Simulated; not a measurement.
V3Si, space group Im-3m, the spin response to a magnetic field

Program: the DFT code, driven from Python.

`v3si.cif`
```cif
data_V3Si
_cell_length_a 4.262553
_cell_length_b 4.262553
_cell_length_c 4.262553
_cell_angle_alpha 109.47122
_cell_angle_beta 109.47122
_cell_angle_gamma 109.47122
_symmetry_space_group_name_H-M 'P 1'
_symmetry_Int_Tables_number 1
loop_
_symmetry_equiv_pos_as_xyz
'x, y, z'
loop_
_atom_site_label
_atom_site_type_symbol
_atom_site_fract_x
_atom_site_fract_y
_atom_site_fract_z
V1 V    0.500000    0.500000    0.000000
V2 V    0.500000    0.000000    0.500000
V3 V    0.000000    0.500000    0.500000
Si4 Si    0.000000    0.000000    0.000000
```

Interactive session:
```pycon
>>> import warnings
>>> import dft as az
>>> from ase.io import read
>>> import numpy as np
>>> import pandas as pd
>>> warnings.simplefilter("ignore", az.DeckWarning)
>>> atoms = read("v3si.cif")
>>> crystal = az.Crystal.from_ase(atoms).moments(V=1.5)
>>> crystal.resolved().sites[-1]
Site(symbol='Si', position=(0.0, 0.0, 0.0), moment=None, axis=None, held=None, saved=None)
>>> setup = (
...     crystal.calculation()
...     .basis(550)
...     .kpoints(6)
...     .functional(az.Functional.PBESOL)
...     .occupations("fermi_dirac")
...     .pseudopotentials("paw")
...     .spin("collinear")
... )
>>> # the field acts on the spins alone; such large fields lift the response over the noise
>>> rows = []
>>> for tesla in [0, 100, 200, 400]:
...     report = (setup.magnetic_field(tesla) if tesla else setup).run(threads=1).report
...     rows.append((tesla, report["magnetization_mub"], report["free_energy_ev"], report["components"].get("e_zeeman", 0.0)))
...
RunWarning: the starting moments were not kept: the SCF closed with an absolute magnetisation of 2.4e-6 μB, where they sum to 4.5 μB in size (3 sites). That is at most 0.1 of that sum. Measured as dr2_m measures the in/out step, that magnetisation stands 7.4e-13 eV from none, at or under the dr2_threshold of 1.0e-7 [...]
>>> print(pd.DataFrame(rows, columns=["B (T)", "moment muB", "F eV", "Zeeman term eV"]).round(4).to_string(index=False))
 B (T)  moment muB       F eV  Zeeman term eV
     0      0.0000 -9274.6870          0.0000
   100      0.0390 -9274.6871         -0.0002
   200      0.0781 -9274.6874         -0.0009
   400      0.1571 -9274.6888         -0.0036
>>> slope = np.polyfit([row[0] for row in rows], [row[1] for row in rows], 1)[0]
>>> print(f"dM/dB = {1000 * slope:.4f} muB per 1000 T per cell")
dM/dB = 0.3930 muB per 1000 T per cell
```

Absolute energies stand on the zero of these potentials, so only differences at equal settings mean something. A total without «per atom» is that of the cell as typed. The SCF didn't keep the moments it started from (some shrank, vanished or turned); what is printed is the state reached. The mesh is modest for a metal, so energies can be off by several to tens of meV an atom and pressures by half a GPa or more; differences at equal mesh fare better. The structure comes from a database of computed cells and needn't be a stable or known phase. Warnings are shown shortened and without file and line. Orbital magnetism is left out. The response of a metal hangs strongly on mesh and smearing, and a straight-line fit holds only where the moment is linear in the field. The script silences the warnings on its input, which a real study should read. Finished in 28 s on 1 thread of Arm Neoverse V2, on a shared host, peak memory 0.58 GiB.

(Lines on the test bed's own set-up are left out of the output.)
